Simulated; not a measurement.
## TaO$_{2}$: how the energy converges with the cutoff

TaO$_{2}$, P4_2/mnm, a = 5.007 Å, c = 2.876 Å. The structure is a Materials Project entry; whether it is the stable form wasn't checked. The program: PBE, PAW, cutoff varied, Γ-centred 8×8×12 mesh on 6 atoms, Gaussian smearing 0.10 eV; no spin polarisation. Single points at one geometry, the cutoff alone changed; ΔE is the energy at zero smearing over the run at 850 eV. The runs up to 380 eV lie under the cutoff recommended for these PAW datasets.

| cutoff (eV) | ΔE (meV/atom) |
| --- | --- |
| 150 | 16162.19 |
| 200 | 4475.63 |
| 250 | 1222.71 |
| 300 | 308.08 |
| 350 | 62.42 |
| 380 | 21.66 |
| 420 | 4.67 |
| 460 | 1.33 |
| 520 | 0.97 |
| 600 | 0.56 |
| 700 | ? |

Assume ΔE falls exponentially with the cutoff, fit y = ln ΔE against x, the cutoff in eV, to the other rows, and predict the missing value.

y = 9.690, 8.406, 7.109, 5.730, 4.134, 3.075, 1.541, 0.285, -0.030, -0.580. Means x = 363.0, y = 3.9360; Σ(Δx)² = 182610, ΣΔxΔy = -4627; the slope is their ratio. y = 13.13 − 0.02534 x, a factor of ten per 91 eV. At 700 eV this gives ΔE = 0.01 meV/atom. The run gave 0.31, a ratio of 0.03. Between neighbouring rows the decay runs from a factor of ten per 60 eV to one per 438 eV, so one exponential is only a rough guide.

1 further run of this set didn't finish or converge.

Run times: 12 of the runs behind this (PBE single point; inputs of 6 atoms) took 4.8 to 28 s of wall time each (median 12 s), on one thread of Arm Neoverse V1 or Intel Xeon at 2.7 GHz. Launch command: `dft run input.yaml --threads 1 --pin off --max-ram 2560MiB --backend cpu --events-out ev --progress --plain --runs-dir out`. The hosts were shared, and the program was a development build.
